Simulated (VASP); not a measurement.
# ZrO₂: forms and broadenings of the independent-particle spectrum

ZrO₂, P4_2/nmc (no. 137), 6 atoms in the cell. PBE, independent-particle dielectric function; PAW potentials Zr_sv, O (PBE set).

## Input

INCAR.step1:
```
PREC     = Accurate       # precision mode
ENCUT    = 460            # plane-wave cutoff, eV
ISMEAR   = 0              # smearing method
SIGMA    = 0.02           # smearing width, eV
EDIFF    = 1E-8           # SCF threshold, eV
LASPH    = T              # aspherical terms in the spheres
KPAR     = 4            
LWAVE    = F              # write WAVECAR
LCHARG   = F              # write CHGCAR
LEPSILON = T              # dielectric tensor by DFPT
```

INCAR.step2, as INCAR.step1 but for:
```
- LWAVE = F
- LEPSILON = T
+ LWAVE = T
+ NBANDS = 88
```

INCAR.step3, as INCAR.step2 but for:
```
- EDIFF = 1E-8
- LWAVE = T
+ EDIFF = 1E-7
+ LWAVE = F
+ LOPTICS = T
+ NEDOS = 2000
+ CSHIFT = 0.1
+ ALGO = None
+ NELM = 1
+ ISTART = 1
```

INCAR.step4, as INCAR.step3 but for:
```
+ LNABLA = T
```

INCAR.step5, as INCAR.step4 but for:
```
- LNABLA = T
+ LPEAD = T
+ IPEAD = 2
```

INCAR.step6, as INCAR.step5 but for:
```
- IPEAD = 2
+ IPEAD = 1
```

INCAR.step7 changes the same tag again: IPEAD = 4.

INCAR.step8, as INCAR.step7 but for:
```
- CSHIFT = 0.1
- LPEAD = T
- IPEAD = 4
+ CSHIFT = 0.3
```

INCAR.step9, as INCAR.step8 but for:
```
- CSHIFT = 0.3
+ CSHIFT = 0.05
```

INCAR.step10 changes the same tag again: CSHIFT = 0.2.

INCAR.step11, as INCAR.step10 but for:
```
- ISMEAR = 0
- CSHIFT = 0.2
+ ISMEAR = -5
+ CSHIFT = 0.1
```

INCAR.step12, as INCAR.step11 but for:
```
- ISMEAR = -5
- SIGMA = 0.02
+ ISMEAR = 0
+ SIGMA = 0.2
```

INCAR.step13, as INCAR.step12 but for:
```
- SIGMA = 0.2
+ SIGMA = 0.02
+ OMEGAMAX = 12
```

INCAR.step14, as INCAR.step13 but for:
```
- OMEGAMAX = 12
+ OMEGAMAX = 60
```

KPOINTS:
```
k-points
0
Gamma
  6 6 4
```

POSCAR:
```
ZrO2
1.0
    3.5961000000      0.0000000000      0.0000000000
    0.0000000000      3.5961000000      0.0000000000
    0.0000000000      0.0000000000      5.1770000000
Zr O
2 4
Direct
    0.5000000000      0.5000000000      0.5000000000
    0.0000000000      0.0000000000      0.0000000000
    0.5000000000      0.0000000000      0.7970000000
    0.5000000000      0.0000000000      0.2970000000
    0.0000000000      0.5000000000      0.7030000000
    0.0000000000      0.5000000000      0.2030000000
```

Commands (each step's output is kept before the next begins):
```
cat potpaw_PBE.64/Zr_sv/POTCAR potpaw_PBE.64/O/POTCAR > POTCAR
cp INCAR.step1 INCAR
mpirun -np 4 vasp_std > vasp.out
rm WAVECAR CHG
cp INCAR.step2 INCAR
mpirun -np 4 vasp_std > vasp.out
cp INCAR.step3 INCAR
mpirun -np 4 vasp_std > vasp.out
cp INCAR.step4 INCAR
mpirun -np 4 vasp_std > vasp.out
cp INCAR.step5 INCAR
mpirun -np 4 vasp_std > vasp.out
cp INCAR.step6 INCAR
mpirun -np 4 vasp_std > vasp.out
cp INCAR.step7 INCAR
mpirun -np 4 vasp_std > vasp.out
cp INCAR.step8 INCAR
mpirun -np 4 vasp_std > vasp.out
cp INCAR.step9 INCAR
mpirun -np 4 vasp_std > vasp.out
cp INCAR.step10 INCAR
mpirun -np 4 vasp_std > vasp.out
cp INCAR.step11 INCAR
mpirun -np 4 vasp_std > vasp.out
cp INCAR.step12 INCAR
mpirun -np 4 vasp_std > vasp.out
cp INCAR.step13 INCAR
mpirun -np 4 vasp_std > vasp.out
cp INCAR.step14 INCAR
mpirun -np 4 vasp_std > vasp.out
```

## Result

- Direct gap on the mesh (eV): 4.12
- Gap on the mesh (eV): 4.02
- Bands: 88

One ground state, settings moved in the last step alone:

| Settings | ε at zero frequency | Mean energy of the absorption, weighted by Im ε (eV) | Time (s) |
|---|---|---|---|
| longitudinal form, CSHIFT 0.1 | 5.66 | 9.22 | 6 |
| transversal form (LNABLA) | 5.27 | 9.26 | 6 |
| finite differences (LPEAD), order 2 | 5.62 | 9.26 | 14 |
| finite differences (LPEAD), order 1 | 5.37 | 9.37 | 10 |
| finite differences (LPEAD), order 4 | 5.65 | 9.22 | 24 |
| CSHIFT 0.3 | 5.65 | 9.28 | 5 |
| CSHIFT 0.2 | 5.66 | 9.25 | 5 |
| tetrahedron method | 5.63 | 9.24 | 6 |
| SIGMA 0.2 | 5.66 | 9.22 | 6 |
| OMEGAMAX 12, which cuts the spectrum short | 4.81 | – | 5 |
| OMEGAMAX 60 | 5.66 | 9.21 | 5 |

The mean energy covers the spectrum up to 20 eV.

On the same mesh, density-functional perturbation theory with local fields gives ε = 5.54.

Limits: The 6×6×4 mesh is coarse for a spectrum: peaks stand apart that a denser mesh merges; ε and the spectrum are means over the tensor's diagonal, which can differ by direction here.

VASP 6.6.1 took 581 s on 4 cores (Intel Xeon Platinum 8259CL @ 2.50GHz (Skylake/Cascade Lake)), a shared host.
